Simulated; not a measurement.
ScB2 under changes of volume

One of the cells (10.083 Å³/atom); the others are scaled copies at fixed shape and fractional positions:

```
Sc B
1.0
     3.15000    0.00000    0.00000
    -1.57500    2.72798    0.00000
     0.00000    0.00000    3.52000
Sc B
1 2
Direct
  0.00000 0.00000 0.00000
  0.66667 0.33333 0.50000
  0.33333 0.66667 0.50000
```

| Property | Result |
| --- | --- |
| Program | unnamed code |
| Functional | PBE |
| Potentials or basis | all-electron LAPW, scalar-relativistic |
| Cutoff | 285 eV (chosen from the basis error) |
| Basis error allowed | 0.001 eV/atom |
| k mesh | 10 × 10 × 8 |
| Occupations | fermi-dirac, width 0.05 eV |
| Spin | no spin polarisation |

```tsv
volume (Å³/atom)	energy over the lowest point (meV/atom)	pressure (GPa)
9.478	?	?
9.679	8.17	7.6
9.881	1.45	3.2
10.083	0.00	-0.8
10.284	3.33	-4.4
10.486	10.99	-7.7
10.688	22.60	-10.7
```

Task: What does the run at 9.478 Å³/atom give?

Result: Energy over the lowest point 20.68 meV/atom; pressure 12.4 GPa.

Worked out: A Birch-Murnaghan fit of order 3 (a polynomial in V^(-2/3)) to the other rows has its minimum at 10.04 Å³/atom with B0 = V·E''(V) = 193 GPa and B' = 3.9 at fixed shape and positions, which overstates the stiffness. It gives 20.65 meV/atom at 9.478 Å³/atom, against the run's 20.68, and -dE/dV = 12.4 GPa, against 12.4.

Energies are extrapolated to zero smearing.

Time and hardware: 7 timed runs behind this (PBE single point; inputs of 3 atoms) took 4.2 to 4.5 s of wall time each (median 4.4 s), on 2 threads of Arm Neoverse V2. Launch command: `dft run input.yaml --threads 2 --pin off --max-ram 6144MiB --backend cpu --events-out ev --progress --plain --runs-dir out`. The hosts were shared with other jobs. The program was a development build.
